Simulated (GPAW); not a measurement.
# TiMo: band structure with PBEsol

The system is TiMo.

```
CELL_PARAMETERS angstrom
1.59357 -2.36042 0.00000
1.59357 2.36042 0.00000
0.00000 0.00000 4.25072
ATOMIC_POSITIONS crystal
Mo 0.00000 0.00000 0.00000
Ti 0.50000 0.50000 0.50000
```

The cell comes from a database or a generator and needn't be the stable form of this composition.

* Program: GPAW 26.7.0
* Task: band structure
* Functional: PBEsol
* Potentials or basis: PAW data sets generated in the run's folder for this functional
* Cutoff: 600 eV
* Basis: pw
* k mesh: 8 × 8 × 5
* Occupations: fermi-dirac, width 0.05 eV
* Spin: no spin polarisation
* Maxiter: 150
* Band path: GXSRAZGYX1A1TY,ZT
* Band points: 60

```yaml
Pressure: -7.0 GPa
Band_gap_along_the_path: none (metal or under the smearing width)
```

Stress tensor (GPa, compression positive):
```
-8.22  0.00  0.00
 0.00 -7.30  0.00
 0.00  0.00 -5.54
```

Levels at the corners of the path, in eV from the Fermi level:
```tsv
point	band 9	band 10	band 11	band 12	band 13	band 14	band 15	band 16	band 17	band 18
Γ	-6.33	-3.80	-1.76	-0.47	-0.05	1.06	2.25	2.33	2.67	2.91
X	-2.92	-2.77	-2.40	-1.77	-0.61	1.99	2.80	3.31	3.44	3.50
S	-3.25	-1.92	-1.82	-1.36	-0.28	0.07	1.61	2.42	2.97	3.31
R	-3.80	-3.73	-1.82	-1.20	1.52	1.95	2.56	2.62	3.16	3.20
A	-2.49	-1.95	-1.79	-1.51	-1.10	-0.62	3.00	3.08	3.13	3.26
Z	-4.52	-3.81	-1.31	-0.40	0.35	0.84	1.14	1.50	2.06	2.11
Γ	-6.33	-3.80	-1.76	-0.47	-0.05	1.06	2.25	2.33	2.67	2.91
Y	-4.11	-3.56	-3.23	-1.85	0.93	3.20	3.64	3.66	4.30	4.54
X1	-2.92	-2.77	-2.40	-1.77	-0.61	1.99	2.80	3.31	3.44	3.50
A1	-2.49	-1.95	-1.79	-1.51	-1.10	-0.62	3.00	3.08	3.13	3.26
T	-3.27	-2.78	-1.56	-1.18	0.05	1.08	1.27	1.93	4.02	4.16
Y	-4.11	-3.56	-3.23	-1.85	0.93	3.20	3.64	3.66	4.30	4.54
Z	-4.52	-3.81	-1.31	-0.40	0.35	0.84	1.14	1.50	2.06	2.11
T	-3.27	-2.78	-1.56	-1.18	0.05	1.08	1.27	1.93	4.02	4.16
```

It took 45 s on 1 thread of Intel(R) Xeon(R) Platinum 8488C (Sapphire Rapids) (shared host), peak memory 0.26 GiB.
